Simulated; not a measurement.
**YbSi under changes of volume**

One of the cells (23.396 Å³/atom); the others are scaled copies at fixed shape and fractional positions:

```
Yb Si
1.0
     2.27035   -5.30911    0.00000
     2.27035    5.30911    0.00000
     0.00000    0.00000    3.88198
Yb Si
2 2
Direct
  0.86174 0.13826 0.75000
  0.13826 0.86174 0.25000
  0.56935 0.43065 0.75000
  0.43065 0.56935 0.25000
```

The cell comes from a database or a generator and needn't be the stable form of this composition.

```yaml
Program: an electronic-structure code
Functional: PBE
Potentials_or_basis: built-in PAW
Cutoff: "420 eV (not typed: the program's choice for these potentials)"
k_mesh: 7 × 7 × 7
Occupations: fermi-dirac, width 0.05 eV
Spin: collinear spin, ferromagnetic start
Starting_moments: "[1.0, 1.0, 0.0, 0.0] μB"
```

| volume (Å³/atom) | energy over the lowest point (meV/atom) | pressure (GPa) | largest force (eV/Å) |
| --- | --- | --- | --- |
| 21.992 | 0.00 | 0.6 | 0.559 |
| 22.460 | 0.24 | -0.8 | 0.485 |
| 22.928 | ? | ? | ? |
| 23.396 | 11.64 | -3.1 | 0.353 |
| 23.864 | 22.02 | -4.0 | 0.294 |
| 24.332 | 35.07 | -4.9 | 0.240 |
| 24.800 | 50.49 | -5.7 | 0.190 |

Question: What does the run at 22.928 Å³/atom give?

Answer: Energy over the lowest point 4.25 meV/atom; pressure -2.0 GPa; largest force 0.416 eV/Å.

Worked out: A Birch-Murnaghan fit of order 3 (a polynomial in V^(-2/3)) to the other rows has its minimum at 22.20 Å³/atom with B0 = V·E''(V) = 65 GPa and B' = 4.5 at fixed shape and positions, which overstates the stiffness. It gives 4.26 meV/atom at 22.928 Å³/atom, against the run's 4.25, and -dE/dV = -2.0 GPa, against -2.0.

Energies are extrapolated to zero smearing.

Caveats: without U or exact exchange the f levels are misplaced, which can close gaps and shift moments and volumes; the starting moments weren't kept.

Cost: 7 timed runs behind this (PBE single point; inputs of 4 atoms) took 16 to 20 s of wall time each (median 17 s), on 2 threads of AMD EPYC 7B13 (Zen 3). Launch command: `dft run input.yaml --threads 2 --pin off --max-ram 5120MiB --backend cpu --events-out ev --progress --plain --runs-dir out`. The hosts were shared, and the program was a development build.
